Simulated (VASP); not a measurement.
# Gap renormalisation by electron-phonon coupling: assorted systems

LDA, electron-phonon self-energy by perturbation theory (Fan-Migdal and Debye-Waller), VASP 6.6.1. Cutoff, mesh and other numerical settings are chosen for each system.

| System | Space group | k mesh | ELPH_IGNORE_IMAG_PHONONS | ENCUTLR | Zero-point change of the fundamental gap (meV) | Change of the fundamental gap at 300 K (meV) | Gap without the coupling (eV) |
|---|---|---|---|---|---|---|---|
| MgO | Fm-3m | 11 × 11 × 11 | T | 50 | -340.9 | -388.6 | 5.135 |
| GaP | F-43m | 8 × 8 × 8 | T | 80 | -54.8 | -134.6 | 1.398 |
| InP | F-43m | 8 × 8 × 8 | default | 80 | -23.0 | -67.0 | 0.622 |
| ZnS | F-43m | 9 × 9 × 9 | T | 50 | -47.5 | -106.2 | 2.159 |
| Te | P3_121 | 7 × 7 × 5 | T | default | -19.0 | -75.5 | 0.346 |

Limits: The supercell of the potential isn't shown to be converged; the gap is that between points of the mesh, which can miss the true band edges; noted for MgO, GaP, InP, ZnS: in a polar crystal the result changes slowly with the q mesh; noted for MgO, GaP, ZnS, Te: points of the mesh where the interpolated phonons come out imaginary (near Gamma, with a small supercell) are skipped; noted for GaP, Te: the force constants come from a small supercell; spin-orbit coupling is left out, which matters most with heavy elements.

## Input for Te (P3_121)

INCAR.step1:
```
ALGO = Normal
EDIFF = 1E-8
EDIFFG = -0.001
EFERMI = MIDGAP
ENCUT = 300
GGA = CA
IBRION = 2
ISIF = 3
ISMEAR = 0
LASPH = True
LCHARG = False
LREAL = False
LWAVE = False
NELM = 100
NSW = 60
PREC = Accurate
SIGMA = 0.01
```

INCAR.step2:
```
ALGO = Normal
EDIFF = 1E-6
EFERMI = MIDGAP
ELPH_POT_GENERATE = True
ELPH_POT_LATTICE = 4.2749877475 0.0000000000 0.0000000000 -2.1374938738 3.7022479903 0.0000000000 0.0000000000 0.0000000000 5.9360160175
ENCUT = 300
GGA = CA
IBRION = 6
ISMEAR = 0
KPAR = 2
LASPH = True
LCHARG = False
LREAL = False
LWAVE = False
NELM = 100
NFREE = 2
NSW = 1
POTIM = 0.015
PREC = Accurate
SIGMA = 0.01
```

INCAR.step3:
```
ALGO = Normal
EDIFF = 1E-8
EFERMI = MIDGAP
ELPH_IGNORE_IMAG_PHONONS = True
ELPH_MODE = RENORM
ELPH_NBANDS = -2
ELPH_SELFEN_DELTA = 0.01
ELPH_SELFEN_TEMPS = 0 100 200 300 400 500 600
ENCUT = 300
GGA = CA
ISMEAR = 0
KPAR = 8
KPOINTS_OPT_MODE = 2
LASPH = True
LCHARG = False
LREAL = False
LWAVE = False
NELM = 100
PREC = Accurate
SIGMA = 0.01
```

KPOINTS.step1:
```
k-points
0
Gamma
  8 8 5
```

KPOINTS.step2:
```
Automatic mesh
0
Gamma
  2 2 2
  0 0 0
```

KPOINTS.step3:
```
Automatic mesh
0
Gamma
  7 7 5
  0 0 0
```

KPOINTS_ELPH:
```
Automatic mesh
0
Gamma
  10 10 7
  0 0 0
```

POSCAR.step1:
```
Te
1.0
    4.4540000000      0.0000000000      0.0000000000
   -2.2270000000      3.8572771485      0.0000000000
    0.0000000000      0.0000000000      5.9240000000
Te
3
Direct
    0.7310000000      0.7310000000      0.0000000000
    0.0000000000      0.2690000000      0.6666666667
    0.2690000000      0.0000000000      0.3333333333
```

POSCAR.step2:
```
Te
 1.0000000000000000
     8.5499754950279030    0.0000000000000000    0.0000000000000000
    -4.2749877475139515    7.4044959805061943    0.0000000000000000
     0.0000000000000000    0.0000000000000000    5.9360160175093597
 Te
  12
Direct
  0.3563332630348977  0.3563332630348968  0.0000000000000000
  0.3563332630348977  0.8563332630348969  0.0000000000000000
  0.8563332630348975  0.3563332630348968  0.0000000000000000
  0.8563332630348977  0.8563332630348969  0.0000000000000000
  0.0000000000000008  0.1436667369651032  0.6666666667000030
  0.0000000000000008  0.6436667369651032  0.6666666667000030
  0.5000000000000007  0.1436667369651032  0.6666666667000030
  0.5000000000000007  0.6436667369651032  0.6666666667000030
  0.1436667369651014  0.0000000000000000  0.3333333332999969
  0.1436667369651014  0.4999999999999999  0.3333333332999969
  0.6436667369651013  0.0000000000000000  0.3333333332999969
  0.6436667369651013  0.4999999999999999  0.3333333332999969
```

Commands (each step's output is kept before the next begins):
```
cat potpaw_LDA.64/Te/POTCAR > POTCAR
cp INCAR.step1 INCAR
cp KPOINTS.step1 KPOINTS
cp POSCAR.step1 POSCAR
mpirun -np 8 vasp_std > vasp.out
cp CONTCAR POSCAR
cp INCAR.step2 INCAR
cp KPOINTS.step2 KPOINTS
cp POSCAR.step2 POSCAR
mpirun -np 8 vasp_std > vasp.out
cp CONTCAR_ELPH POSCAR
cp INCAR.step3 INCAR
cp KPOINTS.step3 KPOINTS
mpirun -np 8 vasp_std > vasp.out
```

Time and hardware: 5 timed runs behind this (inputs of 2 to 3 atoms) took 4.5 to 63 min of wall time each (median 18 min), on 8 MPI ranks of various AMD EPYC and Intel Xeon processors. The hosts were shared with other jobs, which can slow a run.
